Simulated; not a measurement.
# BaFeO3: the effect of fixed moment

BaFeO3:

```xyz
5
Lattice="4.0200 0.0000 0.0000 0.0000 4.0200 0.0000 0.0000 0.0000 4.0200" Properties=species:S:1:pos:R:3 pbc="T T T"
Ba    0.0000    0.0000    0.0000
Fe    2.0100    2.0100    2.0100
O     2.0100    0.0000    2.0100
O     0.0000    2.0100    2.0100
O     2.0100    2.0100    0.0000
```

Alike in all runs:

* Program: an electronic-structure code
* Task: single point
* Functional: PBEsol
* Potentials or basis: built-in PAW
* Cutoff: 420 eV (not typed: the program's choice for these potentials)
* k mesh: 6 × 6 × 6
* Occupations: fermi-dirac, width 0.05 eV

Question: One run gave: energy over the lowest run 100.7 meV/atom; pressure -16.2 GPa. Which fixed moment did it use?
A. 2.2
B. 4.5
C. 1.5
D. 3
E. 0.8

Answer: A.

| fixed moment | spin | starting moments | energy over the lowest run (meV/atom) | pressure (GPa) |
| --- | --- | --- | --- | --- |
| 0 | collinear spin, program default start | - | 235.8 | -18.0 |
| 0.8 | collinear spin, ferromagnetic start | [0.0, 0.8, 0.0, 0.0, 0.0] μB | 216.4 | -17.8 |
| 1.5 | collinear spin, ferromagnetic start | [0.0, 1.5, 0.0, 0.0, 0.0] μB | 169.9 | -17.0 |
| 2.2 | collinear spin, ferromagnetic start | [0.0, 2.2, 0.0, 0.0, 0.0] μB | 100.7 | -16.2 |
| 3 | collinear spin, ferromagnetic start | [0.0, 3.0, 0.0, 0.0, 0.0] μB | 28.7 | -14.9 |
| 3.8 | collinear spin, ferromagnetic start | [0.0, 3.8, 0.0, 0.0, 0.0] μB | 0.0 | -12.5 |
| 4.5 | collinear spin, ferromagnetic start | [0.0, 4.5, 0.0, 0.0, 0.0] μB | 33.3 | -9.0 |
| 6 | collinear spin, ferromagnetic start | [0.0, 6.0, 0.0, 0.0, 0.0] μB | 313.3 | 2.0 |

Caveats: the total moment is fixed, so each spin has its own Fermi level; the PAW data sets come from PBE, with cores solved anew for the run's functional, which leaves a small shift of forces and pressure; the thresholds are loose for stress; a cell with one magnetic atom can't hold antiferromagnetic order, which such compounds often take (some runs).

Cost: 8 timed runs behind this (PBEsol single point; inputs of 5 atoms) needed 1.1 to 1.7 s of wall time each (median 1.4 s), on 2 threads of AMD EPYC 9R45 (Zen 5). Launch command: `dft run input.yaml --threads 2 --pin off --max-ram 5632MiB --backend cpu --events-out ev --progress --plain --runs-dir out`. The hosts were shared, so the times are rough. The program was a development build.
